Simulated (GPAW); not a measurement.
# CuNiAu (P3m1) in GPAW: equation of state with PBE

Aim: the equation of state of CuNiAu with PBE.

Program: GPAW 26.7.0. These are calculated values, not measurements. Logs are shortened: lines on timing, memory, paths and dates and some standing lists are left out, and cuts for length are marked. The log counts tension as positive stress, the text compression.

### Step 1. The structure

The structure is trigonal, space group P3m1 (No. 156). The conventional cell has a = 2.746 Å, b = 2.746 Å, c = 6.341 Å, α = 90.00°, β = 90.00°, γ = 120.00°. Au (site symmetry 3m) is surrounded by 3 Ni at 2.71 Å and 3 Cu at 2.74 Å and 6 Au at 2.75 Å. Around Cu (site symmetry 3m) lie 3 Ni at 2.48 Å and 3 Au at 2.74 Å and 6 Cu at 2.75 Å. Ni (site symmetry 3m) is surrounded by 3 Cu at 2.48 Å and 3 Au at 2.71 Å and 6 Ni at 2.75 Å.

The cell comes from a database or a generator and needn't be the stable form of this composition.

### Step 2. Equation of state, PBE, collinear spin, ferromagnetic start

Input file run.py:

```python
from ase import Atoms
from ase.eos import EquationOfState
from ase.io import Trajectory
from ase.units import GPa
from gpaw import GPAW, PW

atoms = Atoms(['Au', 'Cu', 'Ni'],
              cell=[[2.7458229106, 0.0, 0.0],
                    [-1.3729114553, 2.3779523948, 0.0],
                    [0.0, 0.0, 6.3409791168]],
              scaled_positions=[[0.3333333333, 0.6666666667, 0.997856],
                                [0.0, 0.0, 0.350923],
                                [0.6666666667, 0.3333333333, 0.651221]],
              pbc=True)
atoms.set_initial_magnetic_moments([0.0, 0.6, 1.0])

traj = Trajectory('eos.traj', 'w')
volumes, energies = [], []
for x in [0.94, 0.96, 0.98, 1.0, 1.02, 1.04, 1.06]:
    a = atoms.copy()
    a.set_cell(atoms.cell * x**(1 / 3), scale_atoms=True)
    calc = GPAW(mode=PW(600),
                xc='PBE',
                kpts={'size': (7, 7, 3), 'gamma': True},
                occupations={'name': 'fermi-dirac', 'width': 0.05},
                nbands=36,
                convergence={'density': 1e-05, 'energy': 1e-05},
                maxiter=150,
                txt=f'eos-{x:.2f}.txt')
    a.calc = calc
    energies.append(a.get_potential_energy(force_consistent=True))
    volumes.append(a.get_volume())
    p = -a.get_stress()[:3].mean() / GPa
    calc.write(f'eos-{x:.2f}.gpw')
    traj.write(a)
    print(f'{x:.2f} {volumes[-1]:10.4f} A^3 {energies[-1]:14.6f} eV {p:9.3f} GPa', flush=True)

v0, e0, B = EquationOfState(volumes, energies, eos='birchmurnaghan').fit()
print(f'V0 = {v0:.4f} A^3, E0 = {e0:.6f} eV, B0 = {B / GPa:.2f} GPa')
```

Potentials or basis: GPAW PAW data sets (gpaw-data 1.2.1), pw.

Launch:

```sh
$ OMP_NUM_THREADS=1 python run.py
```

Log:

```text
__  _  _
 | _ |_)|_||  |
 |__||  | ||/\| - 26.7.0

Input parameters:
  mode=PW(ecut=600.0),
  convergence={'density': 1e-05, 'energy': 1e-05},
  kpts=MonkhorstPack(size=(7, 7, 3), gamma=True),
  maxiter=150,
  nbands=36,
  occupations=Occupations(name='fermi-dirac', width=0.05),
  xc=XC(name='PBE')

Diagonalizing LCAO Hamiltonian
Converting LCAO to pw mode

        Au

           Ni

       Cu

Atoms  # Å, Bohr magnetons
|   | symbol |         x |        y |        z |    initial magnetic moments |
|---|--------|-----------|----------|----------|-----------------------------|
| 0 |     Au | -0.000000 | 1.552939 | 6.198218 | ( 0.0000,  0.0000,  0.0000) |
| 1 |     Cu |  0.000000 | 0.000000 | 2.179771 | ( 0.0000,  0.0000,  0.6000) |
| 2 |     Ni |  1.344885 | 0.776470 | 4.045082 | ( 0.0000,  0.0000,  1.0000) |

Unit cell  # Å
| periodic |         x |        y |        z |  lengths |     angles |
|----------|-----------|----------|----------|----------|------------|
|      yes |  2.689770 | 0.000000 | 0.000000 | 2.689770 |  90.000000 |
|      yes | -1.344885 | 2.329409 | 0.000000 | 2.689770 |  90.000000 |
|      yes |  0.000000 | 0.000000 | 6.211535 | 6.211535 | 120.000000 |

Number of symmetries: 6
Symmetry operations  # r_c * U_cc + t_c -> r_c
|   | kind |            matrix            |
|---|------|------------------------------|
| 0 |  σ   |  1, 1, 0,  0,-1, 0,  0, 0, 1 |
| 1 |  E   |  1, 0, 0,  0, 1, 0,  0, 0, 1 |
| 2 |  C3  |  0, 1, 0, -1,-1, 0,  0, 0, 1 |
| 3 |  σ   |  0,-1, 0, -1, 0, 0,  0, 0, 1 |
| 4 |  σ   | -1, 0, 0,  1, 1, 0,  0, 0, 1 |
| 5 |  C3  | -1,-1, 0,  1, 0, 0,  0, 0, 1 |

BZ-sampling:
  Number of BZ points: 147
  Number of IBZ points: 20

  Monkhorst-Pack size: [7, 7, 3]
  Monkhorst-Pack shift: [0, 0, 0]

K-points  # in reciprocal-cell coordinates
|     |                                coordinates |     weight |
|-----|--------------------------------------------|------------|
|   0 | (  0.00000000,   0.00000000,   0.00000000) | 0.00680272 |
|   1 | (  0.00000000,   0.00000000,   0.33333333) | 0.01360544 |
|   2 | (  0.14285714,   0.00000000,  -0.33333333) | 0.04081633 |
|   3 | (  0.14285714,   0.00000000,   0.00000000) | 0.04081633 |
|   4 | (  0.14285714,   0.00000000,   0.33333333) | 0.04081633 |
|   5 | (  0.28571429,  -0.14285714,   0.00000000) | 0.04081633 |
|   6 | (  0.28571429,  -0.14285714,   0.33333333) | 0.08163265 |
|   7 | (  0.28571429,   0.00000000,  -0.33333333) | 0.04081633 |
|   8 | (  0.28571429,   0.00000000,   0.00000000) | 0.04081633 |
|   9 | (  0.28571429,   0.00000000,   0.33333333) | 0.04081633 |
| ... |                                            |            |
|  19 | (  0.42857143,   0.42857143,   0.33333333) | 0.08163265 |

Plane wave coefficients: 1345
Cutoff: 600.0 eV

Spin-components: 2 (collinear spins)
Bands:           36
Projectors:      18
Spin-degeneracy: 1
Datatype:        complex128

Parallelization:
  kpt:    1
  domain: 1
  band:   1
[... 60 lines left out ...]

  Ni:
    name:    Nickel
    Z:       28.0
    valence: 16
    core:    12
    charge:  0.0  # [|e|]
    compensation charges:
      type: gauss
      rc: 0.36  # [Å]
      lmax: 2
    cutoffs:
      filter: 2.14  # [Å]
      core: 1.98  # [Å]
    projectors
    | kind |    occ | energy [eV] | rcut [Å] |
    |------|--------|-------------|----------|
    |   4s |  2.000 |      -5.642 |    1.164 |
    |   3p |  6.000 |     -71.394 |    1.207 |
    |   4p |  0.000 |      -1.226 |    1.207 |
    |   3d |  8.000 |      -8.875 |    1.138 |
    |    s |        |      21.570 |    1.164 |
    |    d |        |      18.337 |    1.138 |

    Using partial waves for Ni as LCAO basis

Reference energy: -602987.721398  # eV

eigensolver:
  PPCG
  Converge bands: occupied
  niter=2

density mixing:
  MSR1-Mixer
  Pratt-step length: 0.05
  Maximum mixing coefficient: 0.75
  Old densities: 10
  SVD Regularization: 0.005
  Good broyden scale: 1.0
  Trust region scale: 1.0
  Backstep threshold: 4.0
  History deletion threshold: 6.0
  Fourier metric: weight=20.0, sigma=0.015

occupation numbers:
  Fermi-Dirac:
    width: 0.0500  # eV

poisson solver:
  ecut: 4800.0  # eV

xc functional:
  name: PBE with 2 nearest neighbor stencil

convergence criteria:
- Maximum integral of absolute [dens]ity change: 1e-05 electrons / valence electron
- Maximum [total energy] change in last 3 cyles: 1e-05 eV / valence electron
- Maximum integral of absolute [eigenst]ate change: 4e-08 eV^2 / valence electron
maximum number of iterations: 150

SCF iterations
|iter     | |      energy | eigst |  dens |  magmom |
|---------|-|-------------|-------|-------|---------|
|iter:   1| |  -19.660933 | +0.24 |       |  +1.5931|
|iter:   2| |  -15.051835 | -1.66 | -0.77 |  +1.5234|
|iter:   3| |  -14.208638 | -1.86 | -0.94 |  +1.3265|
|iter:   4| |  -13.628735 | -2.67 | -1.19 |  +1.3161|
|iter:   5| |  -13.532193 | -2.86 | -1.36 |  +1.1480|
|iter:   6| |  -13.575709 | -3.06 | -1.57 |  +0.8913|
|iter:   7| |  -13.558143 | -3.46 | -1.65 |  +0.6550|
|iter:   8| |  -13.562481 | -4.00 | -2.13 |  +0.5095|
|iter:   9| |  -13.563110 | -4.66 | -2.47 |  +0.4293|
|iter:  10| |  -13.562307 | -5.25 | -2.73 |  +0.4240|
|iter:  11| |  -13.562192 | -5.65 | -3.11 |  +0.4216|
|iter:  12| |  -13.562151c| -6.35 | -3.27 |  +0.4224|
|iter:  13| |  -13.562128c| -6.89 | -3.49 |  +0.4205|
|iter:  14| |  -13.562104c| -7.63c| -4.05 |  +0.4194|
|iter:  15| |  -13.562092c| -7.95c| -4.32 |  +0.4191|
|iter:  16| |  -13.562093c| -8.06c| -4.87 |  +0.4191|
|iter:  17| |  -13.562093c| -8.90c| -5.55c|  +0.4191|

Converged in 17 steps
Energy contributions relative to reference atoms: (reference = -602987.721398)

Energy contributions:
  Kinetic:           2.313456
  Coulomb:          -2.314588
  Zero:              0.346788
  External:          0.000000
  Xc:              -13.899813
  Entropy:          -0.015871
  Spinorbit:         0.000000
  ----------------------------
  Free energy:     -13.570029
  Extrapolated:    -13.562093

dipole moment: (-4.442357, -4.181681, 21.125689)  # |e|*Ang

Total magnetic moment: (0.000000, 0.000000, 0.419063)

Local magnetic moments
|        x |        y |        z |
|----------|----------|----------|
| 0.000000 | 0.000000 | 0.004238 |  # Au   0
| 0.000000 | 0.000000 | 0.003690 |  # Cu   1
| 0.000000 | 0.000000 | 0.435488 |  # Ni   2

Fermi level: 9.303
Eigenvalues  # (at kpt = [0.000, 0.000, 0.000])
| band index |      eig [eV] | occ [0-1] |      eig [eV] | occ [0-1] |
|------------|---------------|-----------|---------------|-----------|
|          0 |       -54.129 |     1.000 |       -53.601 |     1.000 |
|        ... |               |           |               |           |
|         13 |         6.732 |     1.000 |         6.770 |     1.000 |
|         14 |         7.231 |     1.000 |         7.275 |     1.000 |
|         15 |         7.231 |     1.000 |         7.275 |     1.000 |
|         16 |         7.631 |     1.000 |         7.992 |     1.000 |
|         17 |         7.869 |     1.000 |         8.317 |     1.000 |
|         18 |         7.869 |     1.000 |         8.317 |     1.000 |
[... 8 lines left out ...]
|         27 |        30.009 |     0.000 |        29.974 |     0.000 |
|         28 |        30.073 |     0.000 |        30.123 |     0.000 |
|        ... |               |           |               |           |
|         35 |        35.589 |     0.000 |        35.613 |     0.000 |

No gap
No difference between direct/indirect transitions

Stress tensor  # eV/Ang^3
|         x |         y |         z |
|-----------|-----------|-----------|
| -0.103685 |  0.000000 |  0.000000 |
|  0.000000 | -0.103685 | -0.000000 |
|  0.000000 | -0.000000 | -0.093865 |

# Writing to eos-0.94.gpw (mode='')
```

stdout:

```text
0.94    38.9188 A^3     -13.570029 eV    16.088 GPa
0.96    39.7469 A^3     -13.641335 eV    11.372 GPa
0.98    40.5750 A^3     -13.689709 eV     7.215 GPa
1.00    41.4030 A^3     -13.717866 eV     3.536 GPa
1.02    42.2311 A^3     -13.728238 eV     0.294 GPa
1.04    43.0591 A^3     -13.722774 eV    -2.566 GPa
1.06    43.8872 A^3     -13.703432 eV    -5.084 GPa
V0 = 42.3435 A^3, E0 = -13.728358 eV, B0 = 153.13 GPa
```

It took 5.5 min on 1 thread of Arm Neoverse V2, shared host; peak memory 0.31 GiB.

Results:

```yaml
Equilibrium_volume: 14.11 Å³/atom
Bulk_modulus_at_fixed_shape_and_positions: 153 GPa
Pressure_derivative_of_the_bulk_modulus: 5.4
```

Energy against volume, from the lowest point:
| volume (Å³/atom) | energy (meV/atom) |
| --- | --- |
| 12.973 | 52.74 |
| 13.249 | 28.97 |
| 13.525 | 12.84 |
| 13.801 | 3.46 |
| 14.077 | 0.00 |
| 14.353 | 1.82 |
| 14.629 | 8.27 |

Caveat: the k mesh is coarse (spacing up to 0.38 Å⁻¹), so the values aren't converged; with these Cu and Au data sets, volumes or pressures lay over 1.5 % or 2 GPa off other programs in two to four cells of ten; the stock nickel data set gives pressures a few GPa off other programs; the cell was scaled at fixed shape and fractional positions, which overstates the stiffness of a crystal with free parameters, most of all of layers and chains. The run has no spin-orbit coupling, so splittings on Au are missing.
